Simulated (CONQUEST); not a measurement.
SnS2 (Berndtite-2T) under changes of volume

One of the cells (22.432 Å³/atom); the others are scaled copies at fixed shape and fractional positions:

```xyz
6
Lattice="3.6390 0.0000 0.0000 0.0000 5.8680 0.0000 0.0000 0.0000 6.3029" Properties=species:S:1:pos:R:3 pbc="T T T"
Sn    0.0000    0.0000    0.0000
Sn    1.8195    0.0000    3.1515
S     0.0000    4.4010    2.1010
S     1.8195    4.4010    5.2524
S     0.0000    1.4670    4.2020
S     1.8195    1.4670    1.0505
```

- Program: CONQUEST 1.3
- Functional: PBEsol
- Potentials or basis: PseudoDojo NC PBEsol, DZP, grid of 36 × 60 × 60 points
- k mesh: 7 × 5 × 4
- Occupations: fermi-dirac, width 0.05 eV
- Spin: no spin polarisation

```tsv
volume (Å³/atom)	energy over the lowest point (meV/atom)	pressure (GPa)	gap on the mesh (eV)	largest force (eV/Å)
21.086	52.47	9.1	1.40	1.000
21.535	30.39	6.7	1.35	0.757
21.983	14.75	4.5	1.31	0.519
22.432	?	?	?	?
22.880	0.48	0.9	1.22	0.117
23.329	0.00	-0.6	1.18	0.066
23.778	3.66	-2.0	1.14	0.245
```

Task: What does the run at 22.432 Å³/atom give?

Result: Energy over the lowest point 5.13 meV/atom; pressure 2.5 GPa; gap on the mesh 1.27 eV; largest force 0.302 eV/Å.

Worked out: A Birch-Murnaghan fit of order 3 (a polynomial in V^(-2/3)) to the other rows has its minimum at 23.13 Å³/atom with B0 = V·E''(V) = 75 GPa and B' = 6.1 at fixed shape and positions, which overstates the stiffness. It gives 5.08 meV/atom at 22.432 Å³/atom, against the run's 5.13, and -dE/dV = 2.5 GPa, against 2.5. A straight line through the other rows of the gap, of slope -2.16 eV per unit of ln V, gives 1.26 eV, against the run's 1.27.

Energies are extrapolated to zero smearing.

Caveats: spin-orbit coupling is left out, which moves the levels of the heavy elements; an odd mesh through Γ misses points on the zone boundary, where band edges often lie; this functional lacks dispersion, which binds the layers, so the pressure and a relaxed spacing across them are unreliable; the basis of atomic orbitals isn't converged, which shifts pressures, moduli and gaps.

Run times: 7 timed runs behind this (PBEsol equation of state) took 51 to 88 s of wall time each (median 79 s), on one thread of Intel Xeon Platinum 8375C (Ice Lake). Launch command: `Conquest`. The hosts were shared with other jobs, which can slow a run.
